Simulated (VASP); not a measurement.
# MgSe (F-43m) in VASP: further runs, part 3 of 3

VASP 6.6.1. The steps go on from the part before.

### 6 Relaxation of cell and atoms, PBE (cell and atoms relaxed tightly for response)

The input, INCAR:

```
  ALGO = Normal
  EDIFF = 1E-6
  EDIFFG = -0.001
  ENCUT = 600
  GGA = PE
  IBRION = 2
  ISIF = 3
  ISMEAR = 0
  LASPH = True
  LCHARG = False
  LREAL = False
  LWAVE = False
  NELM = 100
  NSW = 80
  PREC = Accurate
  SIGMA = 0.01
```

The input, KPOINTS:

```
k-points
0
Gamma
  8 8 8
```

The input, POSCAR:

```
MgSe
1.0
    0.0000000000      2.9974986269      2.9974986269
    2.9974986269      0.0000000000      2.9974986269
    2.9974986269      2.9974986269      0.0000000000
Mg Se
1 1
Direct
    0.0000000000      0.0000000000      0.0000000000
    0.2500000000      0.2500000000      0.2500000000
```

Potentials or basis: VASP PAW PBE potentials, release 64 (Mg, Se).

Started as:

```sh
> cat potpaw_PBE.64/Mg/POTCAR potpaw_PBE.64/Se/POTCAR > POTCAR
> mpirun -np 1 vasp_std > vasp.out
```

OUTCAR:

```text
EDIFF = 1E-6
   EDIFFG = -0.001
   ENCUT = 600
   GGA = PE
   IBRION = 2
   ISIF = 3
   ISMEAR = 0
   LASPH = True
   LREAL = False
   NELM = 100
   NSW = 80
   PREC = Accurate

 ion  position               nearest neighbor table
   1  0.000  0.000  0.000-   2 2.60   2 2.60   2 2.60   2 2.60
   2  0.250  0.250  0.250-   1 2.60   1 2.60   1 2.60   1 2.60

  LATTYP: Found a face centered cubic cell.
 ALAT       =     5.9949972538

  Lattice vectors:

 A1 = (   0.0000000000,   2.9974986269,   2.9974986269)
 A2 = (   2.9974986269,   0.0000000000,   2.9974986269)
 A3 = (   2.9974986269,   2.9974986269,   0.0000000000)

Analysis of symmetry for initial positions (statically):
=====================================================================
 Subroutine PRICEL returns:
 Original cell was already a primitive cell.

 Routine SETGRP: Setting up the symmetry group for a
 face centered cubic supercell.

 Subroutine GETGRP returns: Found 24 space group operations
 (whereof 24 operations were pure point group operations)
 out of a pool of 48 trial point group operations.

The static configuration has the point symmetry T_d .

Analysis of symmetry for dynamics (positions and initial velocities):
=====================================================================
 Subroutine PRICEL returns:
 Original cell was already a primitive cell.

 Routine SETGRP: Setting up the symmetry group for a
 face centered cubic supercell.

 Subroutine GETGRP returns: Found 24 space group operations
 (whereof 24 operations were pure point group operations)
 out of a pool of 48 trial point group operations.

The dynamic configuration has the point symmetry T_d .

 Subroutine INISYM returns: Found 24 space group operations
 (whereof 24 operations are pure point group operations),
 and found     1 'primitive' translations

----------------------------------------------------------------------------------------

                                     Primitive cell

  volume of cell :      53.8650

  direct lattice vectors                    reciprocal lattice vectors
     0.000000000  2.997498627  2.997498627    -0.166805748  0.166805748  0.166805748
     2.997498627  0.000000000  2.997498627     0.166805748 -0.166805748  0.166805748
     2.997498627  2.997498627  0.000000000     0.166805748  0.166805748 -0.166805748

  length of vectors
     4.239103211  4.239103211  4.239103211     0.288916030  0.288916030  0.288916030

  position of ions in fractional coordinates (direct lattice)
     0.000000000  0.000000000  0.000000000
     0.250000000  0.250000000  0.250000000

  ion indices of the primitive-cell ions
   primitive index   ion index
                 1           1
                 2           2

----------------------------------------------------------------------------------------

 KPOINTS: k-points

Automatic generation of k-mesh.
 Grid dimensions read from file:
 generate k-points for:    8    8    8

 Generating k-lattice:

[... 43 lines left out ...]
   k-points           NKPTS =     29   k-points in BZ     NKDIM =     29   number of bands    NBANDS=      8
   number of dos      NEDOS =    301   number of ions     NIONS =      2
   total plane-waves  NPLWV =  46656
   dimension x,y,z NGX =    36 NGY =   36 NGZ =   36
   dimension x,y,z NGXF=    72 NGYF=   72 NGZF=   72
   ions per type =               1   1
   NGX,Y,Z   is equivalent  to a cutoff of  14.12, 14.12, 14.12 a.u.
   NGXF,Y,Z  is equivalent  to a cutoff of  28.24, 28.24, 28.24 a.u.
 SYSTEM =  unknown system
   PREC   = accura    normal or accurate (medium, high low for compatibility)
   ISTART =      0    job   : 0-new  1-cont  2-samecut
   ICHARG =      2    charge: 1-file 2-atom 10-const
   ISPIN  =      1    spin polarized calculation?
   LNONCOLLINEAR =      F non collinear calculations
   LSORBIT =      F    spin-orbit coupling
   LASPH  =      T    aspherical Exc in radial PAW
   ENCUT  =  600.0 eV  44.10 Ry    6.64 a.u.   8.47  8.47  8.47*2*pi/ulx,y,z
   NELM   =    100;   NELMIN=  2; NELMDL= -5     # of ELM steps
   EDIFF  = 0.1E-05   stopping-criterion for ELM
   LREAL  =      F    real-space projection
   EDIFFG = -.1E-02   stopping-criterion for IOM
   NSW    =     80    number of steps for IOM
   IBRION =      2    ionic relax: 0-MD 1-quasi-New 2-CG
   NFREE  =      1    steps in history (QN), initial steepest desc. (CG)
   ISIF   =      3    stress and relaxation
   ISYM   =      2    0-nonsym 1-usesym 2-fastsym
   POTIM  = 0.5000    time-step for ionic-motion
   TEBEG  =    0.0;   TEEND  =   0.0 temperature during run
   PSTRESS=    0.0 pullay stress
   NELECT =       8.0000    total number of electrons
   NUPDOWN=      -1.0000    fix difference up-down
   EMIN   =  10.00;   EMAX   =-10.00  energy-range for DOS
   EFERMI =   0.00;   METHOD = LEGACY
   ISMEAR =     0;   SIGMA  =   0.01  broadening in eV -4-tet -1-fermi 0-gaus
   EFERMI_NEDOS =   21; number of points for ismear=-14 and -15
   IALGO  =     38    algorithm
   IMIX   =      4    mixing-type and parameters
     AMIX     =   0.40;   BMIX     =  1.00
     AMIX_MAG =   1.60;   BMIX_MAG =  1.00
  volume/ion in A,a.u.               =      26.93       181.75
  Fermi-wavevector in a.u.,A,eV,Ry     =   0.866967  1.638330 10.226568  0.751632
  Thomas-Fermi vector in A             =   1.985433
   LORBIT       =      0    0 simple, 1 ext, 2 COOP (PROOUT), +10 PAW based schemes
   GGA     = PE    functional components
   LHFCALC =     F    Hartree Fock is set to
   AEXX    =    0.0000 exact exchange contribution
   IVDW    =     0    specifies the selected vdW correction
   LEPSILON=     F    determine dielectric tensor
   LRPA    =     F    only Hartree local field effects (RPA)
 conjugate gradient relaxation of ions
 non-spin polarized calculation
 Gauss-broadening in eV      SIGMA  =   0.01
  energy-cutoff  :      600.00
  volume of cell :       53.87
 maximum number of plane-waves:      1817
 NGX is ok and might be reduce to    36
   NGX = 17   NGY = 17   NGZ = 17

--------------------------------------- Ionic step        1  -------------------------------------------

 number of electron       8.0000000 magnetization

 Free energy of the ion-electron system (eV)
  ---------------------------------------------------
  ext. energy  EPLUGINS =         0.00000000
  ---------------------------------------------------
  free energy    TOTEN  =        -7.52000251 eV

  energy without entropy =       -7.52000251  energy(sigma->0) =       -7.52000251

------------------------ aborting loop because EDIFF is reached ----------------------------------------

  FORCE on cell =-STRESS in cart. coord.  units (eV):
  Direction    XX          YY          ZZ          XY          YZ          ZX
  --------------------------------------------------------------------------------------
  -------------------------------------------------------------------------------------
  Total       -0.0141426     -0.0141426     -0.0141426     -0.0000000     -0.0000000     -0.0000000
  in kB       -0.4206615     -0.4206615     -0.4206615     -0.0000000     -0.0000000     -0.0000000
  external PRESSURE =      -0.4206615 kB  Pullay stress =       0.0000000 kB
[... 239 lines left out ...]
--------------------------------------- Ionic step        8  -------------------------------------------

 number of electron       8.0000000 magnetization

 Free energy of the ion-electron system (eV)
  ---------------------------------------------------
  ext. energy  EPLUGINS =         0.00000000
  ---------------------------------------------------
  free energy    TOTEN  =        -7.52001259 eV

  energy without entropy =       -7.52001259  energy(sigma->0) =       -7.52001259

 E-fermi :   0.5910     XC(G=0):  -8.0954

 val. band max:        0.5355146564   @ k =   0.0000   0.0000   0.0000
 cond. band min:       3.0756117830   @ k =   0.0000   0.0000   0.0000
 fundamental gap:      2.5400971265
 Fermi energy:         0.5910122875

 k-point     1 :       0.0000    0.0000    0.0000
  band No.  band energies     occupation
      1     -10.9941      2.00000
      2       0.5355      2.00000
      3       0.5355      2.00000
      4       0.5355      2.00000
      5       3.0756      0.00000
      6       7.5902      0.00000
      7       7.5902      0.00000
      8       7.5902      0.00000
[... 243 lines left out ...]
 k-point    24 :      -0.3750    0.2500    0.1250
  band No.  band energies     occupation
      1     -10.3814      2.00000
      2      -2.2702      2.00000
      3      -0.8131      2.00000
      4      -0.1487      2.00000
      5       5.8958      0.00000
      6       6.3243      0.00000
      7       8.5120      0.00000
      8       8.8057      0.00000

 [... further k-points ...]
[... 5 lines left out ...]
  --------------------------------------------------------------------------------------
  -------------------------------------------------------------------------------------
  Total       -0.0012295     -0.0012295     -0.0012295     -0.0000000     -0.0000000     -0.0000000
  in kB       -0.0366069     -0.0366069     -0.0366069     -0.0000000     -0.0000000     -0.0000000
  external PRESSURE =      -0.0366069 kB  Pullay stress =       0.0000000 kB
[... 17 lines left out ...]
  FREE ENERGIE OF THE ION-ELECTRON SYSTEM (eV)
  ---------------------------------------------------
  free  energy   TOTEN  =        -7.5200125878 eV

  energy  without entropy=       -7.5200125878  energy(sigma->0) =       -7.52001259

 reached required accuracy - stopping structural energy minimisation
```

It took 34 s on 1 thread of Intel Xeon Platinum 8375C at 2.90GHz (Ice Lake), shared host; peak memory 0.22 GiB.

What came out:

```yaml
Free_energy: -7.5200 eV
Relaxed_volume: 26.91 Å³/atom
Relaxed_cell: a = 4.238 Å, b = 4.238 Å, c = 4.238 Å, α = 60.00°, β = 60.00°, γ = 60.00°
Space_group_after_relaxing_to_0.05_Å: F-43m (No. 216)
Energy_gained_by_relaxing: 0.0 meV/atom
Ionic_steps: 8
Pressure_after_relaxing: 0.0 GPa
Band_gap_on_the_k_mesh: 2.54 eV, direct
```

Final structure:
```
Mg Se
1.0
     0.00000    2.99648    2.99648
     2.99648    0.00000    2.99648
     2.99648    2.99648    0.00000
Mg Se
1 1
Direct
  0.00000 0.00000 0.00000
  0.25000 0.25000 0.25000
```

### 7 Overview

| task | cell | cutoff (eV) | smearing | gap on the mesh (eV) | pressure (GPa) | relaxed volume (Å³/atom) |
| --- | --- | --- | --- | --- | --- | --- |
| single point | F-43m, 26.93 Å³/atom | 520 | gaussian 0.02 eV | 2.54 | 0.0 | - |
| relaxation of cell and atoms | relaxed | 600 | gaussian 0.02 eV | 2.54 | 0.0 | 26.90 |
| single point | F-43m, 29.63 Å³/atom | 520 | gaussian 0.02 eV | 2.15 | -3.6 | - |
| single point | cell and atoms relaxed tightly for response | 520 | gaussian 0.01 eV | 2.54 | 0.0 | - |
| relaxation of cell and atoms | relaxed from: cell and atoms relaxed tightly for response | 600 | gaussian 0.01 eV | 2.54 | 0.0 | 26.91 |

Alike in all rows: level PBE; potentials or basis VASP PAW PBE potentials, release 64 (Mg, Se); no spin polarisation; k mesh 8 × 8 × 8.

Absolute energies hang on the potentials; compare differences alone.
